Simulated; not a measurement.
TiO2: the effect of functional

TiO2:

```xyz
12
Lattice="6.1536 -1.8835 0.0000 6.1536 1.8835 0.0000 -1.9283 0.0000 6.3290" Properties=species:S:1:pos:R:3 pbc="T T T"
Ti   10.5189    0.0000    1.8329
Ti    1.8562    0.0000    1.7959
Ti   -0.1400    0.0000    4.4961
Ti    8.5226    0.0000    4.5330
O     3.8886    0.0000    1.8569
O     1.9846    0.0000    4.1297
O     8.7534    0.0000    6.2992
O     8.3943    0.0000    2.1993
O    10.3741    0.0000    3.9874
O     1.6255    0.0000    0.0298
O     6.4903    0.0000    4.4721
O     0.0047    0.0000    2.3416
```

The cell comes from a database or a generator and needn't be the stable form of this composition.

Alike in all runs:

- Program: an electronic-structure code
- Task: band structure
- Potentials or basis: all-electron LAPW, scalar-relativistic
- Basis error allowed: 0.002 eV/atom
- k mesh: 8 × 8 × 4
- Occupations: fermi-dirac, width 0.05 eV
- Spin: no spin polarisation

```csv
functional,cutoff,gap on the mesh (eV),pressure (GPa),largest force (eV/Å)
LDA,452 eV (chosen from the basis error),2.66,-11.6,0.22
PBEsol,451 eV (chosen from the basis error),2.71,-6.7,0.16
r2SCAN,452 eV (chosen from the basis error),?,?,?
```

Question: What does the run with functional r2SCAN give?

Answer: gap on the mesh 3.11 eV; pressure -5.8 GPa; largest force 0.27 eV/Å.

Wall times with 12 atoms in the input: LDA band structure, 75 s; r2SCAN band structure, 84 s; PBEsol band structure, 90 s. They ran on 8 threads of Intel Xeon Platinum 8488C (Sapphire Rapids). Launch command: `dft run input.yaml --threads 8 --pin off --max-ram 24576MiB --backend cpu --events-out ev --progress --plain --runs-dir out`. This isn't a like-for-like benchmark. The hosts were shared, and the program was a development build.
